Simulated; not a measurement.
# TiBr2 (P-3m1): further runs

Runs on TiBr2. Level: PBEsol. Tasks: relaxation of cell and atoms.

All numbers are computed with an electronic-structure code; they aren't measurements. Logs are shortened: lines on timing, memory, paths and dates and some standing lists are left out, and cuts for length are marked.

## (1) The crystal as given

Symmetry: P-3m1, No. 164, trigonal system. The conventional cell has a = 3.629 Å, b = 3.629 Å, c = 6.492 Å, α = 90.00°, β = 90.00°, γ = 120.00°. Br (site symmetry 3m) is surrounded by 3 Ti at 2.65 Å. Around Ti (site symmetry -3m) lie 6 Br at 2.65 Å.

## (2) Relaxation of cell and atoms, PBEsol

input.yaml reads:

```yaml
crystal:
  lattice:
    - [3.629, 0.0, 0.0]
    - [-1.8145, 3.1428061903, 0.0]
    - [0.0, 0.0, 6.492]
  atoms:
    - { symbol: Br, position: [0.6666666667, 0.3333333333, 0.75] }
    - { symbol: Br, position: [0.3333333333, 0.6666666667, 0.25] }
    - { symbol: Ti, position: [0.0, 0.0, 0.0] }
hamiltonian:
  xc: pbesol
  pseudopotentials: { kind: paw }
kpoints:
  mp_grid: { grid: [8, 8, 4] }
scf:
  occupations: { method: fermi_dirac, width: 0.05 }
output:
  forces: true
  stress: true
  eigenvalues: true
relax:
  f_tol: 0.01
  max_steps: 40
  cell: { stress_tol: 0.05 }
```

Potentials or basis: built-in PAW.

Command:

```
$ dft run input.yaml --threads 2 --pin off --max-ram 5632MiB --backend cpu --events-out ev --progress --plain --runs-dir out
```

What it wrote:

```text
Warning: RAYON_NUM_THREADS=2 ignored (pool sized by the plan → 2); use --threads N
Engine: dft, x86_64-unknown-linux-gnu
Pseudopotentials: kind: paw
Pseudopotential: Br, paw, valence charge 7, recommended cutoff 420 eV (normal), Br.paw
Pseudopotential: Ti, paw, valence charge 12, recommended cutoff 420 eV (normal), Ti.paw
Functional definition: PBEsol
  exchange = pbesol_x
  correlation = pbesol_c
Crystal: 3 atoms, lattice volume = 74.043 Å³
Basis set: ecut = 420 eV, 1449 PW (Γ), exchange–correlation on 50×50×90 points (8 copies of the dense FFT grid, shifted against one another)
Bands: 17, of which v1, the nominal top of the filled ones, is band 13 counted from 1 (12 counted from 0)
Symmetry: 12 space group operations
Space group: P-3m1 (ITA 164), of the structure as read, at distance tolerance 4.2e-5 Å
k-points: 35 of 256
Non-local potential: Br, projectors of the file, l = 0: 2, l = 1: 2, l = 2: 2
Non-local potential: Ti, projectors of the file, l = 0: 3, l = 1: 2, l = 2: 3, l = 3: 1
PAW form: soft (Blöchl's): semilocal exchange-correlation on the pseudo side does not see the compensation charge
PAW frozen core: Br, regenerated for the run's functional, and the local potential with it (the file was generated under x = pbe(κ = 0.804, μ = 0.2195149727645171), c = pbe(β = 0.06672455060314922))
PAW frozen core: Ti, regenerated for the run's functional, and the local potential with it (the file was generated under x = pbe(κ = 0.804, μ = 0.2195149727645171), c = pbe(β = 0.06672455060314922))
PAW one-centre angular grid: Br, 110 points (default); XC on 64 Gauss nodes
PAW one-centre angular grid: Ti, 590 points (default); XC on 64 Gauss nodes
Initial density: superposition of atomic densities (neutral atoms: chi_scale 0, normalization atom), corrected by the library's trained network
Initial wavefunctions: pseudopotential atomic-orbital guess
Functional: x = pbesol(κ = 0.804, μ = 0.12345679012345678), c = pbesol(β = 0.046)
SCF iter   1: F=—  HF=-7950.010660 eV  |F-HF|=—  |Δ(HF+E_count)|=         —  Δρ=3.53e-3  dr2=1.57e-2  ethr=1.77e-3  ⟨swp⟩=6.0  Hψ=3214  notcnv=0
preconditioner: auto → LDOS  [metal: Δε(μ)=0.002 eV  Ē_g=8.258 eV  σ=0.050 eV  W_gap=0.01  n_scr=22 (ndim 8)  ℏωp=18.3 eV  f_vac=0.027  D(μ)=3.57/eV (n_scr^D=36)  β→1.0]
SCF iter   2: F=—  HF=-7950.008497 eV  |F-HF|=—  |Δ(HF+E_count)|=   2.16e-3  Δρ=1.98e-3  dr2=2.87e-3  ethr=6.05e-5  ⟨swp⟩=2.0  Hψ=1430  notcnv=0
SCF iter   3: F=—  HF=-7950.007649 eV  |F-HF|=—  |Δ(HF+E_count)|=   8.48e-4  Δρ=3.56e-4  dr2=2.09e-4  ethr=1.10e-5  ⟨swp⟩=2.0  Hψ=1181  notcnv=0
SCF iter   4: F=—  HF=-7950.007614 eV  |F-HF|=—  |Δ(HF+E_count)|=   3.46e-5  Δρ=1.28e-4  dr2=1.49e-5  ethr=8.05e-7  ⟨swp⟩=2.1  Hψ=869  notcnv=0
SCF iter   5: F=—  HF=-7950.007598 eV  |F-HF|=—  |Δ(HF+E_count)|=   1.64e-5  Δρ=3.27e-5  dr2=7.68e-7  ethr=5.74e-8  ⟨swp⟩=2.0  Hψ=875  notcnv=0
SCF iter   6: F=—  HF=-7950.007598 eV  |F-HF|=—  |Δ(HF+E_count)|=   7.14e-8  Δρ=1.38e-5  dr2=1.22e-7  ethr=3.85e-10  ⟨swp⟩=5.8  Hψ=2675  notcnv=0
SCF iter   7: F=-7950.007598 eV  HF=-7950.007598 eV  |F-HF|=8.30e-9  |Δ(HF+E_count)|=   6.35e-9  Δρ=4.50e-6  dr2=1.49e-8  ethr=3.85e-10  ⟨swp⟩=4.4  Hψ=2115  notcnv=0
SCF 1 converged in 7 iterations: F = -7950.007598 eV  dr2 = 1.49e-8
relax step   1: F+E_penalty+E_count = -7950.00759768 eV  Δ(F+E_penalty+E_count) = +0.000e0 eV  max|allowed force component| = 3.335e-1 eV/Å  Δτ_max = 0.0000 Å  P = -4.065 GPa  Ω = 74.043 Å³  (7 SCF iters, dr2 threshold 1.00e-7 eV, accepted)
Crystal: 3 atoms, lattice volume = 67.579 Å³
Basis set: ecut = 420 eV, 1323 PW (Γ), exchange–correlation on 50×50×90 points (8 copies of the dense FFT grid, shifted against one another)
Initial density: handed on by an earlier stage of this run
Initial wavefunctions: those handed on with the density
iter 1 solved again at ethr=1.65e-3 eV; its pass at ethr=3.10e-3 eV (dr2=4.29e-1 eV) is discarded
SCF iter   1: F=—  HF=-7950.200552 eV  |F-HF|=—  |Δ(HF+E_count)|=         —  Δρ=1.16e-2  dr2=4.26e-1  ethr=1.65e-3  ⟨swp⟩=1.0  Hψ=3751  notcnv=0
preconditioner: auto → LDOS  [metal: Δε(μ)=0.055 eV  Ē_g=8.368 eV  σ=0.050 eV  W_gap=0.27  n_scr=22 (ndim 8)  ℏωp=19.2 eV  f_vac=0.019  D(μ)=3.06/eV (n_scr^D=34)  β→1.0]
SCF iter   2: F=—  HF=-7950.146891 eV  |F-HF|=—  |Δ(HF+E_count)|=   5.37e-2  Δρ=8.87e-3  dr2=6.72e-2  ethr=1.64e-3  ⟨swp⟩=2.0  Hψ=980  notcnv=0
SCF iter   3: F=—  HF=-7950.128838 eV  |F-HF|=—  |Δ(HF+E_count)|=   1.81e-2  Δρ=3.01e-3  dr2=1.87e-2  ethr=2.58e-4  ⟨swp⟩=2.1  Hψ=1236  notcnv=0
SCF iter   4: F=—  HF=-7950.126103 eV  |F-HF|=—  |Δ(HF+E_count)|=   2.74e-3  Δρ=1.37e-3  dr2=3.57e-3  ethr=7.20e-5  ⟨swp⟩=2.4  Hψ=834  notcnv=0
SCF iter   5: F=—  HF=-7950.125551 eV  |F-HF|=—  |Δ(HF+E_count)|=   5.51e-4  Δρ=4.10e-4  dr2=1.66e-4  ethr=1.37e-5  ⟨swp⟩=1.9  Hψ=657  notcnv=0
SCF iter   6: F=—  HF=-7950.125517 eV  |F-HF|=—  |Δ(HF+E_count)|=   3.45e-5  Δρ=7.71e-5  dr2=4.31e-6  ethr=6.38e-7  ⟨swp⟩=2.4  Hψ=917  notcnv=0
SCF iter   7: F=-7950.125517 eV  HF=-7950.125517 eV  |F-HF|=1.55e-8  |Δ(HF+E_count)|=   3.44e-9  Δρ=1.49e-5  dr2=9.98e-8  ethr=1.15e-9  ⟨swp⟩=5.1  Hψ=3328  notcnv=0
SCF 2 converged in 7 iterations: F = -7950.125517 eV  dr2 = 9.98e-8
relax step   2: F+E_penalty+E_count = -7950.12551676 eV  Δ(F+E_penalty+E_count) = -1.179e-1 eV  max|allowed force component| = 1.963e-1 eV/Å  Δτ_max = 0.0003 Å  P = +0.861 GPa  Ω = 67.579 Å³  energy of the carried Pulay correction = +6.818e-4 eV  (7 SCF iters, dr2 threshold 3.00e-7 eV, accepted)
Crystal: 3 atoms, lattice volume = 67.000 Å³
Basis set: ecut = 420 eV, 1319 PW (Γ), exchange–correlation on 50×50×90 points (8 copies of the dense FFT grid, shifted against one another)
iter 1 solved again at ethr=3.27e-5 eV; its pass at ethr=3.10e-3 eV (dr2=8.50e-3 eV) is discarded
SCF iter   1: F=—  HF=-7950.137094 eV  |F-HF|=—  |Δ(HF+E_count)|=         —  Δρ=2.93e-3  dr2=8.31e-3  ethr=3.27e-5  ⟨swp⟩=2.1  Hψ=3957  notcnv=0
preconditioner: auto → LDOS  [metal: Δε(μ)=0.027 eV  Ē_g=8.549 eV  σ=0.050 eV  W_gap=0.13  n_scr=22 (ndim 8)  ℏωp=19.2 eV  f_vac=0.018  D(μ)=2.96/eV (n_scr^D=22)  β→1.0]
SCF iter   2: F=—  HF=-7950.135914 eV  |F-HF|=—  |Δ(HF+E_count)|=   1.18e-3  Δρ=2.12e-3  dr2=3.47e-3  ethr=3.20e-5  ⟨swp⟩=2.2  Hψ=1138  notcnv=0
[... 28 lines left out ...]
SCF iter   7: F=-7950.140570 eV  HF=-7950.140570 eV  |F-HF|=8.91e-10  |Δ(HF+E_count)|=   8.19e-9  Δρ=1.85e-6  dr2=1.61e-9  ethr=2.99e-10  ⟨swp⟩=5.9  Hψ=2777  notcnv=0
SCF 5 converged in 7 iterations: F = -7950.140570 eV  dr2 = 1.61e-9
relax step   5: F+E_penalty+E_count = -7950.14057045 eV  Δ(F+E_penalty+E_count) = -1.052e-3 eV  max|allowed force component| = 5.748e-3 eV/Å  Δτ_max = 0.0212 Å  P = +0.091 GPa  Ω = 69.322 Å³  energy of the carried Pulay correction = +4.919e-4 eV  (7 SCF iters, dr2 threshold 7.78e-8 eV, accepted)
Crystal: 3 atoms, lattice volume = 69.766 Å³
iter 1 solved again at ethr=1.08e-5 eV; its pass at ethr=3.10e-3 eV (dr2=2.82e-3 eV) is discarded
SCF iter   1: F=—  HF=-7950.141136 eV  |F-HF|=—  |Δ(HF+E_count)|=         —  Δρ=8.90e-4  dr2=2.77e-3  ethr=1.08e-5  ⟨swp⟩=2.1  Hψ=3440  notcnv=0
preconditioner: auto → LDOS  [metal: Δε(μ)=0.024 eV  Ē_g=8.601 eV  σ=0.050 eV  W_gap=0.12  n_scr=22 (ndim 8)  ℏωp=18.9 eV  f_vac=0.046  D(μ)=3.10/eV (n_scr^D=36)  β→1.0]
SCF iter   2: F=—  HF=-7950.140806 eV  |F-HF|=—  |Δ(HF+E_count)|=   3.29e-4  Δρ=7.57e-4  dr2=5.77e-4  ethr=1.07e-5  ⟨swp⟩=2.0  Hψ=843  notcnv=0
SCF iter   3: F=—  HF=-7950.140635 eV  |F-HF|=—  |Δ(HF+E_count)|=   1.72e-4  Δρ=2.14e-4  dr2=1.06e-4  ethr=2.22e-6  ⟨swp⟩=2.2  Hψ=903  notcnv=0
SCF iter   4: F=—  HF=-7950.140620 eV  |F-HF|=—  |Δ(HF+E_count)|=   1.53e-5  Δρ=9.12e-5  dr2=1.36e-5  ethr=4.06e-7  ⟨swp⟩=2.3  Hψ=849  notcnv=0
SCF iter   5: F=—  HF=-7950.140672 eV  |F-HF|=—  |Δ(HF+E_count)|=   5.29e-5  Δρ=2.34e-5  dr2=3.76e-7  ethr=5.24e-8  ⟨swp⟩=2.0  Hψ=652  notcnv=0
SCF iter   6: F=-7950.140672 eV  HF=-7950.140672 eV  |F-HF|=3.63e-9  |Δ(HF+E_count)|=   3.89e-8  Δρ=4.49e-6  dr2=1.50e-8  ethr=1.82e-10  ⟨swp⟩=7.1  Hψ=3034  notcnv=0
SCF 6 converged in 6 iterations: F = -7950.140672 eV  dr2 = 1.50e-8
relax step   6: F+E_penalty+E_count = -7950.14067241 eV  Δ(F+E_penalty+E_count) = -1.020e-4 eV  max|allowed force component| = 1.644e-3 eV/Å  Δτ_max = 0.0083 Å  P = -0.006 GPa  Ω = 69.766 Å³  energy of the carried Pulay correction = +4.442e-4 eV  (6 SCF iters, dr2 threshold 4.74e-8 eV, accepted)
Basis set: ecut = 420 eV, 1355 PW (Γ), exchange–correlation on 48×48×96 points (8 copies of the dense FFT grid, shifted against one another)
Initial wavefunctions: pseudopotential atomic-orbital guess (no wavefunctions were taken with the density)
iter 1 solved again at ethr=8.57e-8 eV; its pass at ethr=3.10e-3 eV (dr2=2.23e-5 eV) is discarded
SCF iter   1: F=—  HF=-7950.140049 eV  |F-HF|=—  |Δ(HF+E_count)|=         —  Δρ=1.51e-4  dr2=8.33e-7  ethr=8.57e-8  ⟨swp⟩=4.3  Hψ=5287  notcnv=0
preconditioner: auto → LDOS  [metal: Δε(μ)=0.025 eV  Ē_g=8.581 eV  σ=0.050 eV  W_gap=0.12  n_scr=22 (ndim 8)  ℏωp=18.9 eV  f_vac=0.042  D(μ)=3.12/eV (n_scr^D=36)  β→1.0]
SCF iter   2: F=—  HF=-7950.140182 eV  |F-HF|=—  |Δ(HF+E_count)|=   1.33e-4  Δρ=1.78e-5  dr2=2.26e-7  ethr=3.21e-9  ⟨swp⟩=2.1  Hψ=1066  notcnv=0
SCF iter   3: F=—  HF=-7950.140182 eV  |F-HF|=—  |Δ(HF+E_count)|=   6.15e-8  Δρ=4.16e-6  dr2=1.66e-8  ethr=8.67e-10  ⟨swp⟩=2.0  Hψ=1061  notcnv=0
SCF iter   4: F=—  HF=-7950.140182 eV  |F-HF|=—  |Δ(HF+E_count)|=   4.59e-9  Δρ=3.11e-6  dr2=7.62e-9  ethr=6.39e-11  ⟨swp⟩=2.0  Hψ=1057  notcnv=0
SCF iter   5: F=—  HF=-7950.140182 eV  |F-HF|=—  |Δ(HF+E_count)|=   1.87e-9  Δρ=8.22e-7  dr2=4.60e-10  ethr=2.93e-11  ⟨swp⟩=2.0  Hψ=985  notcnv=0
SCF iter   6: F=-7950.140182 eV  HF=-7950.140182 eV  |F-HF|=5.46e-12  |Δ(HF+E_count)|=  3.37e-11  Δρ=1.37e-7  dr2=1.13e-11  ethr=1.00e-12  ⟨swp⟩=5.6  Hψ=3380  notcnv=0
SCF 7 converged in 6 iterations: F = -7950.140182 eV  dr2 = 1.13e-11
relax step   7: F+E_penalty+E_count = -7950.14018194 eV  Δ(F+E_penalty+E_count) = +4.905e-4 eV  max|allowed force component| = 1.650e-3 eV/Å  Δτ_max = 0.0000 Å  P = +0.003 GPa  Ω = 69.766 Å³  stress off target by 2.29e-2 GPa  SCF on the basis re-selected at this cell (its energy is not comparable with the rows above)  (6 SCF iters)
basis re-selected at this cell: Δ(F+E_penalty+E_count) = +4.905e-4 eV, ΔP = +0.009 GPa vs the last step (what re-selecting the basis moved, of the pressure what is left beyond the Pulay correction that the steps carried, after the strain that the cell walked since its last selection, with what the two solves' SCF thresholds leave and, on support functions, any second-order correction that the steps lacked; it is no measure of the basis error at this ecutwfc). The dense FFT grid was sized anew with the basis: this SCF ran on 24×24×48 points, the steps before it on 25×25×45, so part of this shift can come from that change (see relax.cell in the input reference). This SCF's stress stands 2.29e-2 GPa from its target on what of the cell is left free (relax.cell.stress_tol is 5.00e-2 GPa) and its largest allowed force component is 1.65e-3 eV/Å (relax.f_tol is 1.00e-2 eV/Å): within both
SCF converged after 6 iterations
Free energy (F): -7950.140182 eV
Harris-Foulkes:  -7950.140182 eV  (|F-HF|=5.46e-12)
Internal energy: -7950.115948 eV  (E = F + TS)
E sigma→0 (E₀):  -7950.128065 eV
Entropy (-TS):   -0.024234 eV (-8.078 meV/atom)
Fermi energy:    8.572515 eV
--- Per-component energies (eV) ---
  E_band       = -226.752392
  E_kinetic    = 541.599471
  E_local      = -1994.717168  (includes V_loc(G=0)·N_el)
  E_nonlocal   = 152.731054
  E_hartree    = 799.560481
  E_xc         = -620.666273
  E_vxc        = -330.512031  (∫ρ·V_xc dr)
  E_paw        = -5429.201459  (= ΣΔE_a)
  E_vpaw       = -194.974757  (= ΣTr[D̂ρ^β])
  E_aug_tail   = 0.000078  (compensation charges beyond the density's cutoff)
  E_ewald      = -1399.746058
  E_core_change = 0.323925  (= ΣΔE_core)
  E_smearing   = -0.024234  (= −TS)
  E_closure    = -0.000000  (closes the sum)
  Σ components = -7950.140182   (vs F -7950.140182, Δ=0.00e0)
--- Forces (eV/Å), atoms counted from 1 ---
  atom   1  Br     0.00000000     0.00000000     0.00164969
  atom   2  Br    -0.00000000     0.00000000    -0.00164969
  atom   3  Ti     0.00000000     0.00000000     0.00000000
  max |Σ_I F_I| component: 1.16e-18 eV/Å
--- Stress (GPa, compression-positive) ---
       -0.006319       0.000000       0.000000
        0.000000      -0.006319       0.000000
       -0.000000       0.000000       0.022873
  P = ⅓ Tr σ = 0.0034 GPa (0.034 kbar)
--- Band table (eV; the first three rows and the last of 35) ---
  k-point 0: bands = ["-48.8844", "-25.2831", "-25.2470", "-25.2470", "-9.1650", "-8.5916", "1.1742", "4.3477", "4.6565", "4.6565", "5.8780", "5.8780", "7.9271", "8.5995", "8.5995", "10.0768", "10.0768"]
  k-point 1: bands = ["-48.8844", "-25.2831", "-25.2470", "-25.2470", "-9.1200", "-8.6472", "1.4396", "3.7903", "4.6687", "4.6687", "5.8540", "5.8540", "8.1646", "8.5975", "8.5975", "10.1074", "10.1074"]
  k-point 2: bands = ["-48.8844", "-25.2832", "-25.2470", "-25.2470", "-9.0612", "-8.7165", "1.8514", "3.1409", "4.6814", "4.6814", "5.8297", "5.8297", "8.3295", "8.5956", "8.5956", "10.1380", "10.1380"]
  k-point 34: bands = ["-48.8711", "-25.3527", "-25.3172", "-25.2491", "-7.9936", "-7.9467", "1.7762", "2.0812", "2.8192", "3.0922", "3.4875", "3.6432", "8.4870", "9.2150", "9.6190", "10.3571", "10.8552"]
--- Relaxed structure (6 steps of the walk, 6 accepted, 1 SCFs on fresh bases) ---
  F+E_penalty+E_count = -7950.14018194 eV   max|allowed force component| = 1.650e-3 eV/Å   (the final SCF, on the basis selected at the relaxed cell)
  cell:  # Å, volume = 69.7659 Å³
    - [3.421774097506054, 0.0, 0.0]
    - [-1.710887048753027, 2.9633432944518137, -2.61381414629792e-32]
    - [0.0, -5.399277082388355e-32, 6.880344941388856]
  atoms:
    - { symbol: Br, position: [0.6666666666666666, 0.3333333333333333, 0.755674921636801] }
    - { symbol: Br, position: [0.3333333333333333, 0.6666666666666666, 0.24432507836319886] }
    - { symbol: Ti, position: [-1.8864572878798433e-33, -2.2341879084194704e-36, -8.90698026276857e-20] }
```

Wall time 6 s (2 threads of Intel Xeon 6975P-C (Granite Rapids), shared host); peak memory 0.44 GiB.

Results:

| Item | Value |
| --- | --- |
| Free energy | -7950.1402 eV |
| Relaxed volume | 23.26 Å³/atom |
| Relaxed cell | a = 3.422 Å, b = 3.422 Å, c = 6.880 Å, α = 90.00°, β = 90.00°, γ = 120.00° |
| Space group after relaxing (to 0.05 Å) | P-3m1 (No. 164) |
| Energy gained by relaxing | 44.2 meV/atom |
| Ionic steps | 7 |
| Pressure after relaxing | 0.0 GPa |
| Band gap on the k mesh | none (metal or under the smearing width) |

The path:
```csv
step,energy change (eV),largest force (eV/Å),volume (Å³)
1,0.0000,0.3335,74.04
2,-0.1179,0.1963,67.58
3,-0.1272,0.0805,67.00
4,-0.1319,0.0174,68.54
5,-0.1330,0.0057,69.32
6,-0.1331,0.0016,69.77
7,-0.1326,0.0016,69.77
```

Final structure:
```yaml
crystal:
  lattice:
    - [3.42177, 0.00000, 0.00000]
    - [-1.71089, 2.96334, 0.00000]
    - [0.00000, 0.00000, 6.88034]
  atoms:
    - { symbol: Br, position: [0.66667, 0.33333, 0.75567] }
    - { symbol: Br, position: [0.33333, 0.66667, 0.24433] }
    - { symbol: Ti, position: [0.00000, 0.00000, 0.00000] }
```

Levels at points of the mesh, in eV from the Fermi level:
```csv
k point,band 11,band 12,band 13,band 14,band 15,band 16
"(0.00, 0.00, 0.00)",-2.69,-2.69,-0.65,0.03,0.03,1.50
"(0.00, 0.00, -0.50)",-2.74,-2.74,-0.24,0.02,0.02,1.57
"(0.00, -0.50, 0.00)",-4.43,-3.91,-1.20,1.22,1.37,1.89
"(0.00, -0.50, -0.50)",-4.51,-3.81,-1.29,1.22,1.39,1.77
```

Caveat: the plane-wave basis is chosen anew once the cell has moved, so the energies of steps on either side of that aren't comparable; this functional lacks dispersion, which binds the layers, so the pressure and a relaxed spacing across them are unreliable; semilocal functionals often make such compounds metallic where correlation or magnetic order opens a gap, which also shifts bond lengths; the PAW data sets come from PBE, with cores solved anew for the run's functional, which leaves a small shift of forces and pressure.

## (3) Relaxation of cell and atoms, PBEsol, target pressure 2 GPa, at which the enthalpy is minimised

Edit input.yaml of step 2 so:

```diff
@@ -23,2 +23,2 @@
   max_steps: 40
-  cell: { stress_tol: 0.05 }
+  cell: { stress_tol: 0.05, p_target: 2.0 }
```

Potentials or basis: built-in PAW.

Command:

```
$ dft run input.yaml --threads 2 --pin off --max-ram 5632MiB --backend cpu --events-out ev --progress --plain --runs-dir out
```

It took 5.1 s on 2 threads of Intel Xeon 6975P-C (Granite Rapids), shared host; peak memory 0.44 GiB.

The run converged. Its results:

```yaml
Free_energy: -7950.1113 eV
Relaxed_volume: 21.35 Å³/atom
Relaxed_cell: a = 3.383 Å, b = 3.383 Å, c = 6.462 Å, α = 90.00°, β = 90.00°, γ = 120.00°
Space_group_after_relaxing_to_0.05_Å: P-3m1 (No. 164)
Energy_change_on_relaxing_the_enthalpy_is_what_falls: -34.6 meV/atom
Ionic_steps: 5
Pressure_after_relaxing: 2.0 GPa
Band_gap_on_the_k_mesh: none (metal or under the smearing width)
```

Forces on the atoms (eV/Å):
```
Br   0.000  0.000 -0.002
Br   0.000  0.000  0.002
Ti   0.000  0.000  0.000
```

Step by step:
```
step  energy change (eV)  largest force (eV/Å)  volume (Å³)
   1              0.0000                0.3335        74.04
   2             -0.1054                0.2428        66.04
   3             -0.1077                0.0506        64.35
   4             -0.1051                0.0022        64.04
   5             -0.1037                0.0022        64.04
```

Final structure:
```
Br Ti
1.0
     3.38258    0.00000    0.00000
    -1.69129    2.92940    0.00000
     0.00000    0.00000    6.46238
Br Ti
2 1
Direct
  0.66667 0.33333 0.73947
  0.33333 0.66667 0.26053
  0.00000 0.00000 0.00000
```

Levels at points of the mesh, in eV from the Fermi level:
```
             k point  band 9  band 10  band 11  band 12  band 13  band 14  band 15  band 16  band 17
  (0.00, 0.00, 0.00)   -3.90    -3.90    -2.59    -2.59    -0.74     0.05     0.05     1.51     1.51
 (0.00, 0.00, -0.50)   -3.83    -3.83    -2.71    -2.71    -0.22     0.04     0.04     1.65     1.65
 (0.00, -0.50, 0.00)   -5.42    -5.33    -4.39    -3.97    -1.26     1.30     1.39     2.01     2.21
(0.00, -0.50, -0.50)   -5.51    -4.58    -4.56    -3.71    -1.38     1.30     1.45     1.75     2.58
```

Caveat: the plane-wave basis is chosen anew once the cell has moved, so the energies of steps on either side of that aren't comparable; this functional lacks dispersion, which binds the layers, so the pressure and a relaxed spacing across them are unreliable; semilocal functionals often make such compounds metallic where correlation or magnetic order opens a gap, which also shifts bond lengths; the PAW data sets come from PBE, with cores solved anew for the run's functional, which leaves a small shift of forces and pressure.

(Part 1 of 2 ends here.)
